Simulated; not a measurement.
Structure relaxation of Ag2O3

Level of theory: DFT PBE, scalar-relativistic, plane waves, PAW. Cutoff 420 eV, Γ-centred k mesh, Gaussian smearing, no spin polarisation in the final step.

The start is a database structure of Ag2O3, space group Fdd2 (No. 43).

```
CELL_PARAMETERS angstrom
0.00000 6.43450 1.83190
5.24500 0.00000 1.83190
5.24500 6.43450 0.00000
ATOMIC_POSITIONS crystal
Ag 0.17920 0.82080 0.41420
Ag 0.82080 0.17920 0.58580
Ag 0.83580 0.66420 0.07080
Ag 0.66420 0.83580 0.42920
O 0.65980 0.65980 0.84020
O 0.40980 0.40980 0.59020
O 0.03500 0.73440 0.29900
O 0.73440 0.03500 0.93160
O 0.95100 0.31840 0.21500
O 0.31840 0.95100 0.51560
```

Steps on the 6×6×6 mesh (10 atoms). 5 of 8 steps are shown, and the free energy counts from the last. Trial steps that were taken back and renewals of the plane-wave basis can be among the rows.

| step | ΔF (meV/atom) | V (Å³/atom) | P (GPa) | largest force component (eV/Å) |
| --- | --- | --- | --- | --- |
| 1 | 14.3 | 12.36 | 6.47 | 0.196 |
| 2 | 5.9 | 13.17 | 0.08 | 0.125 |
| 3 | 4.8 | 13.09 | 0.30 | 0.064 |
| 5 | 0.4 | 13.10 | 0.52 | 0.038 |
| 8 | 0.0 | 13.22 | 0.03 | 0.005 |

A final relaxation ran on a 10×10×10 mesh. The relaxed crystal, Fdd2 (No. 43):

```
Ag O
1.0
     0.00000    6.47505    1.93262
     5.29073    0.00000    1.93262
     5.29073    6.47505    0.00000
Ag O
4 6
Direct
  0.17971 0.82008 0.41325
  0.82008 0.17971 0.58695
  0.83675 0.66305 0.07029
  0.66305 0.83675 0.42992
  0.67688 0.67688 0.82312
  0.42688 0.42688 0.57312
  0.02794 0.72459 0.30737
  0.72459 0.02794 0.94010
  0.94263 0.30990 0.22206
  0.30990 0.94263 0.52541
```

* Volume per atom: 13.24 Å³
* Density: 6.61 g/cm³
* Energy over the elements: 0.027 eV/atom
* Gap on the 10×10×10 mesh: 0.40 eV

Energies over the elements count from the elements' standard structures at the same level (O₂ as a molecule), with no empirical corrections.

The final run used a 10×10×10 mesh on its 10-atom cell and 0.02 eV smearing.

Symmetry constrained the relaxation, so the result can be a saddle point.

Cost: 3 runs of about 7 core-minutes in all, on Intel Xeon 6975P-C (Granite Rapids) (shared hosts).